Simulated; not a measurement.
BiF5 (started from an entry of an open crystallographic database) at its r2SCAN+rVV10 geometry, run at 2 levels of theory. Calculated for a static, non-magnetic cell.

The PBE+SOC input:
```yaml
crystal:
  lattice:
    - [-3.1436701618, 3.1436701618, 2.1297113967]
    - [3.1436701618, -3.1436701618, 2.1297113967]
    - [3.1436701618, 3.1436701618, -2.1297113967]
  atoms:
    - { symbol: Bi, position: [0.0, 0.0, 0.0] }
    - { symbol: F, position: [0.101994139, 0.2955120542, 0.3975061932] }
    - { symbol: F, position: [0.2955120542, 0.898005861, 0.1935179152] }
    - { symbol: F, position: [0.898005861, 0.7044879458, 0.6024938068] }
    - { symbol: F, position: [0.7044879458, 0.101994139, 0.8064820848] }
    - { symbol: F, position: [0.5, 0.5, 0.0] }
kpoints:
  mp_grid: { grid: [8, 8, 8] }
  band_path:
    path:
      - [0.0, 0.0, 0.0]
      - [-0.5, 0.5, 0.0]
      - [-0.5, 0.5, 0.5]
      - [-0.3647380785, -0.3647380785, 0.3647380785]
      - [-0.6352619215, 0.3647380785, 0.6352619215]
      - [-0.75, 0.25, 0.25]
      - [-0.5, 0.0, 0.5]
      - [-0.114583, 0.114583, 0.489583]
    npoints: 1
hamiltonian:
  xc: pbe
scf:
  occupations: { method: fixed }
  n_extra_bands: 10
magnetization:
  noncollinear: true
  spin_orbit: true
output:
  forces: true
  stress: true
  eigenvalues: true
```

Main results, then, where recorded, the levels near the gap in eV from the Fermi energy (columns number the bands from 0), one row a point of the path (Γ, X, M, Z, Z₀, P, N, (-0.115, 0.115, 0.490)):
```
Crystal: 6 atoms, lattice volume = 84.189 Å³
Symmetry: 8 space group operations + 8 with time reversal
Magnetic group: BNS 87.76 (UNI 736)
```
```
Basis set: ecut = 420 eV, 1639 PW (Γ)
k-points: 78 of 512
SCF 1 converged in 8 iterations: F = -16476.369916 eV  dr2 = 2.75e-8
Free energy (F): -16476.369916 eV
Fermi energy:    1.575823 eV
--- Forces (eV/Å), atoms counted from 1 ---
  atom   1  Bi      0.00000      0.00000      0.00000
  atom   2  F       0.42524      0.11161      0.00000
  atom   3  F     -0.11161      0.42524      0.00000
  atom   4  F     -0.42524    -0.11161      0.00000
  atom   5  F       0.11161    -0.42524      0.00000
  atom   6  F       0.00000      0.00000      0.00000
--- Stress (GPa, compression-positive) ---
        6.955830       0.000002       0.000000
       -0.000002       6.955830       0.000000
        0.000000       0.000000       6.100242
  P = ⅓ Tr σ = 6.6706 GPa (66.706 kbar)
```
```tsv
band_44	band_45	band_46	band_47	band_48	band_49	band_50	band_51	band_52	band_53	band_54	band_55
-0.323	-0.323	-0.279	-0.279	-0.266	-0.266	2.271	2.271	9.220	9.220	11.487	11.487
-0.452	-0.452	-0.197	-0.197	-0.002	-0.002	2.910	2.910	8.804	8.804	10.571	10.571
-0.369	-0.369	-0.351	-0.351	-0.098	-0.098	2.956	2.956	9.034	9.034	10.785	10.785
-0.283	-0.283	-0.264	-0.264	-0.171	-0.171	3.350	3.350	8.197	8.197	10.308	10.308
-0.283	-0.283	-0.264	-0.264	-0.171	-0.171	3.350	3.350	8.197	8.197	10.308	10.308
-0.237	-0.237	-0.236	-0.236	-0.083	-0.083	4.072	4.072	6.974	6.974	9.777	9.777
-0.356	-0.356	-0.213	-0.213	-0.086	-0.086	4.021	4.021	6.971	6.971	9.833	9.833
-0.440	-0.440	-0.211	-0.211	0.000	0.000	2.920	2.920	8.842	8.842	10.596	10.596
```

The PBE+SOC gap is indirect, 2.27 eV (k = (-0.115, 0.115, 0.490) to Γ), below the direct gap of 2.54 eV at Γ.

Problem. Another run on the same cell gave
```
Basis set: ecut = 420 eV, 1639 PW (Γ)
k-points: 14 of 64
SCF 1 stopped early in 3 iterations: F = -16252.945874 eV  dr2 = 3.55e-4
SCF 2 stopped early in 7 iterations: F = -16254.148228 eV  dr2 = 1.03e-4
hybrid outer 1: dexx = +1.726e0 eV, tail = 1.09e-2 eV
SCF 3 stopped early in 6 iterations: F = -16254.167480 eV  dr2 = 3.38e-7
hybrid outer 2: dexx = +8.690e-4 eV, tail = 6.92e-5 eV, Δε = 6.35e-2 eV, ΔF = 4.64e-1 eV/Å
SCF 4 converged in 5 iterations: F = -16254.167512 eV  dr2 = 1.57e-10
hybrid outer 3: dexx = +9.502e-6 eV, tail = 4.71e-7 eV, Δε = 4.76e-3 eV, ΔF = 9.66e-3 eV/Å
SCF 5 converged in 4 iterations: F = -16254.167513 eV  dr2 = 1.12e-10
hybrid outer 4: dexx = +6.437e-8 eV, tail = 5.82e-9 eV, Δε = 3.45e-4 eV, ΔF = 3.43e-3 eV/Å
SCF 6 converged in 2 iterations: F = -16254.167513 eV  dr2 = 6.05e-11
hybrid outer 5: dexx = +6.678e-10 eV, tail = 1.88e-10 eV, Δε = 4.18e-5 eV, ΔF = 1.38e-5 eV/Å
Free energy (F): -16254.167513 eV
Fermi energy:    -4.812098 eV
--- Forces (eV/Å), atoms counted from 1 ---
  atom   1  Bi      0.00000      0.00000      0.00000
  atom   2  F     -1.87014    -0.58185      0.00000
  atom   3  F       0.58185    -1.87014      0.00000
  atom   4  F       1.87014      0.58185      0.00000
  atom   5  F     -0.58185      1.87014      0.00000
  atom   6  F       0.00000      0.00000      0.00000
--- Stress (GPa, compression-positive) ---
      -10.905804       0.000000       0.000000
        0.000000     -10.905804       0.000000
        0.000000       0.000000      -3.844807
  P = ⅓ Tr σ = -8.5521 GPa (-85.521 kbar)
```
```tsv
band_22	band_23	band_24	band_25	band_26	band_27
-1.337	-1.337	-0.241	12.773	22.784	22.850
-1.549	-1.448	-0.023	13.598	21.106	23.114
-1.743	-1.483	-0.328	13.758	22.296	22.296
-1.630	-1.571	-0.339	14.447	21.034	22.236
-1.630	-1.571	-0.339	14.447	21.034	22.236
-1.519	-1.430	0.000	15.477	19.109	21.982
-1.546	-1.544	-0.086	15.388	19.071	21.946
-1.565	-1.441	-0.048	13.621	21.222	23.148
```
Which level of theory and mesh gave it?

Solution. It is Hartree-Fock, judged by the exchange loop and the size of the gap (a near hybrid could fit too), on 4×4×4; the blocks that differ from the first input, but for the band path:
```yaml
kpoints:
  mp_grid: { grid: [4, 4, 4] }
hamiltonian:
  xc: hf
scf:
  occupations: { method: fixed }
  n_extra_bands: 5
```
(magnetization left out)
The Hartree-Fock gap is indirect, 12.77 eV (P to Γ), below the direct gap of 13.01 eV at Γ. With the atoms held, the mean pressure is -8.6 GPa (compression positive). (The program warns that its thresholds are loose for a hybrid's stress.)

Small level splittings and stresses of the hybrids carry the error of their coarser meshes.

Totals of different functionals, or with and without spin-orbit coupling, can't be compared.

Only the levels marked +SOC include spin-orbit coupling.

The meshes of the hybrids are coarse, so their gaps aren't converged to the digits shown.

Cost: 5 timed runs behind this (inputs of 6 atoms) needed 6.1 to 54 s of wall time each (median 23 s), on 2 threads of AMD EPYC 7R13 (Zen 3), plus one NVIDIA H100 GPU for 2 of the runs. For example: PBE band structure, 6.1 s on 2 threads; r2SCAN+rVV10 relaxation, 54 s on 2 threads. Launch command of the longest: `dft run input.yaml --threads 2 --pin off --max-ram 20275MiB --backend cpu --events-out ev --progress --plain --runs-dir out`. The times give a sense of scale, and aren't a controlled comparison. The hosts were shared with other jobs. The program was a development build.
